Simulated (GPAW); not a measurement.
Wanted: an ASE script for a GPAW 26.7.0 run.

| Quantity | Value |
| --- | --- |
| Task | single point |
| Functional | PBE |
| Potentials or basis | GPAW PAW data sets (gpaw-data 1.2.1) |
| Cutoff | 800 eV |
| Basis | pw |
| k mesh | 6 × 6 × 6 |
| Occupations | fermi-dirac, width 0.05 eV |
| Spin | no spin polarisation |
| Maxiter | 150 |

Crystal: InF3.

```
In F
1.0
     2.60214    1.50235    4.90751
    -2.60214    1.50235    4.90751
     0.00000   -3.00469    4.90751
In F
2 6
Cartesian
  0.0000 0.0000 7.3613
  0.0000 0.0000 0.0000
  -0.7583 1.5023 8.5881
  -1.6802 0.0945 6.1344
  0.9219 1.4079 6.1344
  0.7583 -1.5023 6.1344
  -0.9219 -1.4079 8.5881
  1.6802 -0.0945 8.5881
```

The cell comes from a database or a generator and needn't be the stable form of this composition.

These files were run (other wordings do the same):

run.py

```python
from ase import Atoms
from ase.dft.bandgap import bandgap
from ase.io import write
from ase.units import Bohr, GPa
from gpaw import GPAW, PW
from gpaw.elf import elf_from_dft_calculation

atoms = Atoms(['In', 'In', 'F', 'F', 'F', 'F', 'F', 'F'],
              cell=[[2.6021411829, 1.5023469124, 4.9075061345],
                    [-2.6021411829, 1.5023469124, 4.9075061345],
                    [0.0, -3.0046938248, 4.9075061345]],
              scaled_positions=[[0.5, 0.5, 0.5],
                                [0.0, 0.0, 0.0],
                                [0.60429078, 0.89570922, 0.25],
                                [0.10429078, 0.75, 0.39570922],
                                [0.75, 0.39570922, 0.10429078],
                                [0.39570922, 0.10429078, 0.75],
                                [0.25, 0.60429078, 0.89570922],
                                [0.89570922, 0.25, 0.60429078]],
              pbc=True)

calc = GPAW(mode=PW(800),
            xc='PBE',
            kpts={'size': (6, 6, 6), 'gamma': True},
            occupations={'name': 'fermi-dirac', 'width': 0.05},
            nbands=55,
            convergence={'density': 1e-05, 'energy': 1e-05},
            maxiter=150,
            txt='gpaw.txt')
atoms.calc = calc
energy = atoms.get_potential_energy()
forces = atoms.get_forces()
stress = atoms.get_stress()
calc.write('gs.gpw')
write('result.traj', atoms)
print(f'Energy: {energy:.6f} eV')
print('Forces (eV/A):')
print(forces.round(4))
print('Stress (GPa):', (stress / GPa).round(3))
print('Fermi level:', round(calc.get_fermi_level(), 4), 'eV')
print(f'Gap: {bandgap(calc)[0]:.4f} eV, direct: {bandgap(calc, direct=True)[0]:.4f} eV')

# fields on the real-space grid
write('density.cube', atoms, data=calc.get_pseudo_density() * Bohr**3)
write('potential.cube', atoms, data=calc.get_electrostatic_potential())
write('elf.cube', atoms, data=elf_from_dft_calculation(calc).data)
```

Potentials or basis: GPAW PAW data sets (gpaw-data 1.2.1), pw.

Command:

```bash
$ OMP_NUM_THREADS=1 python run.py
```

It gave:

```
Pressure               : 2.3 GPa
Largest force          : 0.108 eV/Å
Band gap on the k mesh : 4.29 eV, indirect (least direct gap 4.32 eV)
```

Caveat: spin-orbit coupling is left out, which moves the levels of the heavy elements.

Wall time 5 min on 1 thread of Arm Neoverse V2, with other jobs on the host, peak memory 0.5 GiB.
